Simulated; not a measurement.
This script for the program's Python interface starts 3 runs on BN (distorted cell). What input does the engine get in each?

`bn.py`:
```python
"""Band gap of BN from semilocal and hybrid functionals."""

import dft as az
import numpy as np


def count_gap(report):
    # lowest empty less highest filled band, counting bands; zero where they overlap
    return max(report.get("gap_by_band_count_ev") or 0.0, 0.0)

structure = (
    az.Lattice.from_parameters(3.6693, 3.6693, 3.6693, alpha=39.87199, beta=39.87199, gamma=39.87199)
    .atom("B", (0.9996712, 0.9996712, 0.9996712))
    .atom("N", (0.23945601, 0.75988639, 0.9996712))
)

base = (
    structure.calculation()
    .occupations("fixed")
    .basis(420)
    .kpoints(5, 5, 5)
    .scf(max_iterations=95)
    .band_table()
)
rows = []
for value in ["lda", "r2scan", "r2scanh"]:
    report = base.functional(value).run().report
    width = report["fermi_energy_ev"] - min(e for e in report["eigenvalues_ev"][0] if e > report["fermi_energy_ev"] - 10)
    rows.append((value, count_gap(report), width, report.get("hybrid", {}).get("n_outer", 0), report["n_iterations"]))
for row in rows:
    print("; ".join(f"{name} = {round(v, 4) if isinstance(v, float) else v}" for name, v in zip(["functional", "gap by band count eV", "E_F less lowest level within 10 eV (first k)", "exchange loops", "iterations"], row)))
```

Run 1:
```yaml
crystal:
  lattice:
    a: 3.6693
    b: 3.6693
    c: 3.6693
    alpha: 39.87199
    beta: 39.87199
    gamma: 39.87199
  atoms:
    - { symbol: B, position: [0.9996712, 0.9996712, 0.9996712] }
    - { symbol: "N", position: [0.23945601, 0.75988639, 0.9996712] }
basis:
  ecutwfc: 420.0
kpoints:
  mp_grid:
    grid: [5, 5, 5]
hamiltonian:
  xc: lda
scf:
  max_iter: 95
  occupations:
    method: fixed
output:
  eigenvalues: true
```

Run 2, against run 1:
```diff
-  xc: lda
+  xc: r2scan
```

Run 3, against run 1:
```diff
-  xc: lda
+  xc: r2scanh
```

```console
$ python bn.py
DeckWarning: basis.ecutwfc = 420 eV is below the records' recommended 500 eV, and the density's cutoff is lower with it unless basis.ecutrho_ratio is high enough to keep the records' density cutoff: compare with a run at a higher cutoff
functional = lda; gap by band count eV = 4.5775; E_F less lowest level within 10 eV (first k) = 8.8374; exchange loops = 0; iterations = 11
functional = r2scan; gap by band count eV = 4.8838; E_F less lowest level within 10 eV (first k) = 9.4637; exchange loops = 0; iterations = 11
functional = r2scanh; gap by band count eV = 5.7261; E_F less lowest level within 10 eV (first k) = 9.7458; exchange loops = 2; iterations = 15
```
(Warnings from the package without file and line.)

The input holds a mistake (two atoms almost overlap), so what it prints is no property of BN. Along an axis with an odd division the mesh misses the point at one half; a gap read on a finite mesh is an upper bound on this functional's gap. Semilocal gaps usually lie well under measured ones. The Fermi level of a run with fixed occupations marks the highest occupied state on its mesh, not mid-gap. The k-point mesh is coarse, and energy and stress weren't tested for convergence. The structure comes from a database of computed cells and needn't be a stable or known phase. Levels are Kohn-Sham eigenvalues on this mesh. Gaps are read on a coarse mesh, so the true band edges can lie between its points. Spin-orbit coupling is left out, which matters for heavy elements. The whole script took 20 s on 1 thread of Arm Neoverse V1, with other jobs on the host, peak memory 0.6 GiB.
